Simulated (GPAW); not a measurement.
Here is a GPAW 26.7.0 calculation.

File run.py:

```python
from ase import Atoms
from ase.filters import FrechetCellFilter
from ase.io import write
from ase.optimize import BFGS
from gpaw import GPAW, PW, setup_paths

setup_paths.insert(0, '.')

atoms = Atoms(['Ni'],
              cell=[[0.0, 1.737572933, 1.737572933],
                    [1.737572933, 0.0, 1.737572933],
                    [1.737572933, 1.737572933, 0.0]],
              scaled_positions=[[0.0, 0.0, 0.0]],
              pbc=True)
atoms.set_initial_magnetic_moments([1.0])

calc = GPAW(mode=PW(600),
            xc='PBEsol',
            kpts={'size': (13, 13, 13), 'gamma': True},
            occupations={'name': 'fermi-dirac', 'width': 0.05},
            nbands=17,
            convergence={'density': 1e-05, 'forces': 0.0001},
            maxiter=150,
            txt='gpaw.txt')
atoms.calc = calc
opt = BFGS(FrechetCellFilter(atoms), trajectory='relax.traj', logfile='-')
done = opt.run(fmax=0.02, steps=60)
calc.write('gs.gpw')
write('result.traj', atoms)
print('Converged:', done)
print('Cell:', atoms.cell.cellpar().round(4))
print('Volume:', round(atoms.get_volume(), 4))
print(atoms.get_scaled_positions().round(5))
```

Potentials or basis: PAW data sets generated in the run's folder for this functional, pw.

Run with:

```bash
$ gpaw-setup -f PBEsol Ni
$ OMP_NUM_THREADS=1 python run.py
```

Task: Predict the band gap on the k mesh.

Result: None (metal or under the smearing width).

Task: Estimate the relaxed cell.

Result: a = 2.459 Å, b = 2.459 Å, c = 2.459 Å, α = 60.00°, β = 60.00°, γ = 60.00°.

Task: Predict the site moments.

Result: Ni +0.66 μB.

Final structure:
```cif
data_structure
_symmetry_space_group_name_H-M 'P 1'
_symmetry_Int_Tables_number 1
_cell_length_a 2.4588
_cell_length_b 2.4588
_cell_length_c 2.4588
_cell_angle_alpha 60.000
_cell_angle_beta 60.000
_cell_angle_gamma 60.000
_cell_volume 10.51
loop_
_atom_site_label
_atom_site_type_symbol
_atom_site_fract_x
_atom_site_fract_y
_atom_site_fract_z
_atom_site_occupancy
Ni1 Ni 0.00000 0.00000 0.00000 1
```

Caveat: each step starts from the last one's moments, so a moment once lost doesn't come back; the real-space grid changes only in steps as the cell moves.

Timing: the PBEsol cell relaxation behind this needed 45 s (wall time) on one thread of Arm Neoverse V1. The host was shared, so the time is rough.
